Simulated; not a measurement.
## Run, LuBRh$_{3}$

input.yaml

```yaml
crystal:
  lattice:
    - [4.148296, 0.0, 0.0]
    - [0.0, 4.148296, 0.0]
    - [0.0, 0.0, 4.148296]
  atoms:
    - { symbol: Rh, position: [0.0, 0.5, 0.5] }
    - { symbol: Rh, position: [0.5, 0.0, 0.5] }
    - { symbol: Rh, position: [0.5, 0.5, 0.0] }
    - { symbol: Lu, position: [0.0, 0.0, 0.0] }
    - { symbol: B, position: [0.5, 0.5, 0.5] }
  symmetry: { tolerance: 0.0003 }
kpoints:
  mp_grid: { grid: [8, 8, 8], shift: [0, 0, 0] }
  band_path:
    path:
      - [0.0, 0.0, 0.0]
      - [0.0, 0.5, 0.0]
      - [0.5, 0.5, 0.0]
      - [0.0, 0.0, 0.0]
      - [0.5, 0.5, 0.5]
      - [0.0, 0.5, 0.0]
      - [0.5, 0.5, 0.5]
      - [0.5, 0.5, 0.0]
    npoints: 8
magnetization:
  spin_polarized: false
scf:
  occupations: { method: fermi_dirac, width: 0.0127 }
  lower_state_search: "off"
  max_iter: 200
hamiltonian:
  pseudopotentials: { kind: paw }
  xc: pbe
basis:
  ecutwfc: 420
  fft_grid_basis: typed
output:
  forces: true
  stress: true
  eigenvalues: true
  bader: true
  populations: true
  elf: true
  write_potential: true
  volumetric_format: npy
  dos:
    e_range: [-12, 8]
    de: 0.05
    projected: { site_lists: { B: [B], Lu: [Lu], Rh: [Rh] } }
checkpoint:
  read: saved_state
```

The saved state is an earlier solution for the same cell, perhaps on another mesh. 

Excerpt of what it printed:

```
Lu: projections on atomic orbitals take those of the free atom [Kr 4d10] 4f14 5s2 5p6 5d1 6s2, of charge +0.00 (hamiltonian.pseudopotentials.projection_atoms); the dataset's partial waves leave at most 5.1e-5 of an orbital's norm unspanned inside its sphere
Pseudopotentials: kind: paw
Pseudopotential: Rh, paw, valence charge 17, recommended cutoff 420 eV (normal), Rh.paw
Pseudopotential: Lu, paw, valence charge 25, recommended cutoff 420 eV (normal), Lu.paw
Pseudopotential: B, paw, valence charge 3, recommended cutoff 420 eV (normal), B.paw
Functional definition: PBE
  exchange = pbe_x(kappa = kappa, mu = beta*pi^2/3)
  correlation = pbe_c(beta = beta)
Crystal: 5 atoms, lattice volume = 71.385 Å³
Basis set: ecut = 420 eV, 1365 PW (Γ), exchange–correlation on 60×60×60 points (8 copies of the dense FFT grid, shifted against one another)
Bands: 48, of which v1, the nominal top of the filled ones, is band 40 counted from 1 (39 counted from 0)
Symmetry: 48 space group operations
Space group: Pm-3m (ITA 221), of the structure as read, at distance tolerance 1.2e-3 Å
k-points: 35 of 512
Initial density: read from a saved state, or passed on in memory by an earlier SCF of this step, an earlier step, the calling program or the single point that the run made first
Functional: x = pbe(κ = 0.804, μ = 0.2195), c = pbe(β = 0.0667)
SCF iter   1: F=—  Δρ=4.27e-3  dr2=1.86e-2
SCF iter   2: F=—  Δρ=2.36e-3  dr2=6.71e-3
SCF iter   3: F=—  Δρ=8.01e-4  dr2=5.27e-4
SCF iter   4: F=—  Δρ=5.42e-4  dr2=2.15e-4
SCF iter   5: F=—  Δρ=3.55e-4  dr2=1.19e-4
SCF iter   6: F=—  Δρ=5.93e-5  dr2=5.77e-6
SCF iter   7: F=—  Δρ=1.34e-5  dr2=2.61e-7
SCF iter   8: F=-34100.9574 eV  Δρ=4.38e-6  dr2=1.22e-8
Free energy (F): -34100.9574 eV
Harris-Foulkes:  -34100.9574 eV  (|F-HF|=1.19e-8)
Internal energy: -34100.9546 eV  (E = F + TS)
E sigma→0 (E₀):  -34100.9560 eV
Entropy (-TS):   -0.0028 eV (-0.569 meV/atom)
Fermi energy:    19.1661 eV
--- Per-component energies (eV) ---
  E_band       = -208.0171
  E_kinetic    = 2195.1007
  E_local      = -11211.6976  (includes V_loc(G=0)·N_el)
  E_nonlocal   = 1654.2093
  E_hartree    = 4379.1248
  E_xc         = -919.3370
  E_vxc        = -1136.5396  (∫ρ·V_xc dr)
  E_paw        = -18215.7925  (= ΣΔE_a)
  E_vpaw       = -467.3472  (= ΣTr[D̂ρ^β])
  E_aug_tail   = 0.0027  (compensation charges beyond the density's cutoff)
  E_ewald      = -11982.5650
  E_smearing   = -0.0028  (= −TS)
--- Stress (GPa, compression-positive) ---
        3.3925       0.0000       0.0000
        0.0000       3.3925       0.0000
        0.0000       0.0000       3.3925
  P = ⅓ Tr σ = 3.3925 GPa (33.925 kbar)
--- Löwdin populations: 5 sites ---
  site symbol       q [e]
     0     Rh     16.7635
     1     Rh     16.7635
     2     Rh     16.7635
     3     Lu     24.7761
     4      B      3.6693
  spilling = 0.0033 (of n_electrons = 79.0000)
--- Bader charges: 5 sites ---
  site symbol  charge [e]  shift [e]
     0     Rh     -0.5257     0.0041
     1     Rh     -0.5257     0.0041
     2     Rh     -0.5257     0.0041
     3     Lu      1.6245     0.0000
     4      B     -0.0476     0.0123
```

Total energies depend on the potentials used, so only differences within one code and one set of settings carry meaning.

Origin: a database entry at a rescaled volume. Caveats: many states at the Fermi level without spin polarisation, so a magnetic state may lie lower.

Run time: the run behind this (5 atoms in its input) took 49 s of wall time on one thread (processor not recorded). The program was a development build.
